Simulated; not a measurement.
CaH2O2 (Portlandite):

```
Ca O H
1.0
     3.58900    0.00000    0.00000
    -1.79450    3.10817    0.00000
     0.00000    0.00000    4.91100
Ca O H
1 2 2
Direct
  0.00000 0.00000 0.00000
  0.66667 0.33333 0.23410
  0.33333 0.66667 0.76590
  0.66667 0.33333 0.42850
  0.33333 0.66667 0.57150
```

```yaml
Program: an electronic-structure code
Task: relaxation of cell and atoms
Functional: LDA
Potentials_or_basis: built-in PAW
Cutoff: "420 eV (not typed: the program's choice for these potentials)"
k_mesh: 9 × 9 × 6
Occupations: fermi-dirac, width 0.05 eV
Spin: no spin polarisation
```

At the start: volume 10.96 Å³/atom.

Question: How do energy, volume and symmetry change on relaxing?

Answer: It ends after 11 steps and the volume is 9.79 Å³/atom (-10.7 %); space group P-3m1 (No. 164, to 0.05 Å).

Step by step:
```csv
step,energy change (eV),largest force (eV/Å),volume (Å³)
1,0.0000,1.2975,54.78
2,-0.1173,0.5488,49.06
3,-0.1208,0.2029,49.62
4,-0.1226,0.0406,49.49
5,-0.1227,0.0011,49.49
6,-0.1071,0.0057,49.49
7,-0.1107,0.0024,48.92
8,-0.1104,0.0003,48.98
9,-0.1081,0.0004,48.98
10,-0.1083,0.0004,48.94
11,-0.1081,0.0004,48.94
```

Final structure:
```
Ca O H
1.0
     3.49784    0.00000    0.00000
    -1.74892    3.02922    0.00000
     0.00000    0.00000    4.61846
Ca O H
1 2 2
Direct
  0.00000 0.00000 0.00000
  0.66667 0.33333 0.24609
  0.33333 0.66667 0.75391
  0.66667 0.33333 0.45782
  0.33333 0.66667 0.54218
```

Caveat: the plane-wave basis is chosen anew once the cell has moved, so the energies of steps on either side of that aren't comparable; the pressure holds a Pulay correction of +0.8 GPa for the finite cutoff; the PAW data sets come from PBE, with cores solved anew for the run's functional, which leaves a small shift of forces and pressure.

The LDA cell relaxation behind this (5 atoms in its input) needed 21 s of wall time on 2 threads of Intel Xeon at 2.7 GHz, with a peak memory of 0.39 GiB. The command was `dft run input.yaml --threads 2 --pin off --max-ram 5632MiB --backend cpu --events-out ev --progress --plain --runs-dir out`. The host was shared, so the time is rough. The program was a development build.
